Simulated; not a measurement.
Al2O3:

```
Al O
1.0
     4.83556   -2.75217    0.00000
     4.83556    2.75217    0.00000
     0.00000    0.00000    4.92453
Al O
4 6
Cartesian
  1.6262 0.8834 4.5885
  8.0449 0.8834 4.5885
  1.6262 -0.8834 2.1263
  8.0449 -0.8834 2.1263
  4.8356 1.5462 2.4088
  2.1384 0.6608 2.8933
  7.5327 0.6608 2.8933
  2.1384 -0.6608 0.4310
  7.5327 -0.6608 0.4310
  4.8356 -1.5462 4.8711
```

Measurements of this composition are mostly on another form, of space group No. 167.

Base run:

| Quantity | Value |
| --- | --- |
| Program | unnamed code |
| Functional | PBE |
| Potentials or basis | built-in PAW |
| Cutoff | 300 eV |
| Density cutoff | 1200 eV |
| k mesh | 6 × 6 × 6 |
| Occupations | fermi-dirac, width 0.05 eV |
| Spin | no spin polarisation |

Its results: band gap on the k mesh 4.31 eV, direct; pressure 5.2 GPa; largest force 0.228 eV/Å.

Question: The run is repeated on the same cell with these changes: cutoff from 300 eV to 420 eV (not typed: the program's choice for these potentials); k mesh from 6 × 6 × 6 to 3 × 3 × 3. What comes out?

Answer: Band gap on the k mesh 4.35 eV, direct; pressure 4.6 GPa; largest force 0.172 eV/Å.

Caveats: some runs use coarse meshes; the pressure holds a Pulay correction of +20.8 GPa for the finite cutoff (some runs); the cutoff lies under the one recommended for these potentials (some runs); odd divisions of the mesh miss points on the zone boundary, where band edges often lie, so the gap on the mesh can be too wide (some runs).

A k mesh can miss the band edges.

Cost: of two timed runs behind this (PBE single point; inputs of 10 atoms), the shorter took 0.46 s of wall time and the longer 1.1 s, on 4 threads of AMD EPYC 9R45 (Zen 5). Launch command: `dft run input.yaml --threads 4 --pin off --max-ram 11264MiB --backend cpu --events-out ev --progress --plain --runs-dir out`. The hosts were shared with other jobs. The program was a development build.
